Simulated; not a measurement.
BaGa₂H₂: a run of the program with trial settings.

```yaml
crystal:
  lattice:
    - [4.5285988553, 0.0, 0.0]
    - [-2.2642994276, 3.9218816522, 0.0]
    - [0.0, 0.0, 4.8991]
  atoms:
    - { symbol: Ba, position: [0.0, 0.0, 0.0] }
    - { symbol: Ga, position: [0.3333333333, 0.6666666667, 0.468] }
    - { symbol: Ga, position: [0.6666666667, 0.3333333333, 0.532] }
    - { symbol: H, position: [0.3333333333, 0.6666666667, 0.1232] }
    - { symbol: H, position: [0.6666666667, 0.3333333333, 0.8768] }
basis:
  ecutwfc: 30
kpoints:
  mp_grid: { grid: [2, 2, 3], shift: [0.25, 0.25, 0.25] }
hamiltonian:
  xc: pbesol
scf:
  occupations: { method: gaussian, width: 0.0077 }
  lower_state_search: "off"
  max_iter: 78
output:
  forces: false
  stress: false
  eigenvalues: true
```

Command:

```bash
dft run input.yaml --threads 1 --pin off --max-ram 1331MiB --backend cpu --events-out ev --progress --plain --runs-dir out
```

From the log (HF is the Harris–Foulkes energy, dr2 the density residual in eV):

```text
Warning: basis.ecutwfc = 30 eV is below the records' recommended 420 eV, and the density's cutoff is lower with it unless basis.ecutrho_ratio is high enough to keep the records' density cutoff: compare with a run at a higher cutoff
Warning: crystal.symmetry: narrowed to the stabiliser of the k-point mesh — unitary ops 12 → 2; excluded 10 operations that carry the 2×2×3 mesh (shift [0.25, 0.25, 0.25]) neither onto itself nor onto its reverse (the run samples exactly the mesh kpoints.mp_grid names, as under crystal.symmetry.detect: false, and its converged state has the mesh's symmetry, not the crystal's …
Warning: basis.ecutrho_ratio 4 (ecutrho = 120 eV, dense FFT grid 9×9×9): the grid does not resolve the core-correction charge of Ba (measure 3.50 e/Å^2.5), Ga (2.20); warned from 0.08. The energy and each atom's force then go with where the atoms sit on the grid: on a 12-atom cubic HfO2 cell under PBE a rigid shift of all atoms moved the force on Hf by 0.18 eV/Å at 0.48, by 0.036 at 0.24 and by 0.007 at 0.11 …
Pseudopotential: Ba, paw, valence charge 10, recommended cutoff 420 eV (normal)
Pseudopotential: Ga, paw, valence charge 13, recommended cutoff 420 eV (normal)
Pseudopotential: H, paw, valence charge 1, recommended cutoff 420 eV (normal)
Crystal: 5 atoms, lattice volume = 87.011 Å³
Basis set: ecut = 30 eV, 29 PW (Γ)
Bands: 24, of which v1, the nominal top of the filled ones, is band 19 counted from 1 (18 counted from 0)
Symmetry: 2 space group operations
k-points: 12
PAW frozen core: Ba, regenerated for the run's functional, and the local potential with it (the file was generated under x = pbe(κ = 0.804, μ = 0.2195), c = pbe(β = 0.0667))
PAW frozen core: Ga, regenerated for the run's functional, and the local potential with it (the file was generated under x = pbe(κ = 0.804, μ = 0.2195), c = pbe(β = 0.0667))
Initial density: superposition of atomic densities, corrected by the library's trained network
SCF iter   1: HF=-12690.400377 eV  Δρ=1.51e0  dr2=1.97e3
SCF iter   2: HF=-11870.204750 eV  Δρ=9.31e-1  dr2=7.25e2
SCF iter   3: HF=-11299.836259 eV  Δρ=1.64e-1  dr2=4.68e1
SCF iter   4: HF=-11272.248959 eV  Δρ=6.18e-2  dr2=8.57e0
   ...
SCF iter   8: HF=-11266.022847 eV  Δρ=1.74e-4  dr2=6.16e-5
SCF iter   9: HF=-11266.022811 eV  Δρ=4.02e-5  dr2=4.20e-6
SCF iter  10: F=-11266.022808 eV  HF=-11266.022808 eV  Δρ=3.70e-6  dr2=1.72e-8
SCF 1 converged in 10 iterations: F = -11266.022808 eV  dr2 = 1.72e-8
SCF converged after 10 iterations
Free energy (F): -11266.022808 eV
E sigma→0 (E₀):  -11266.022808 eV
Fermi energy:    19.688012 eV
```

Settings here are deliberately varied, not converged.

Wall time of the runs with 5 atoms in the input: PBEsol single point, 1.8 s; PBE single point, 7.3 s. They ran on one thread (processor not recorded). The times give a sense of scale, and aren't a controlled comparison. The program was a development build.
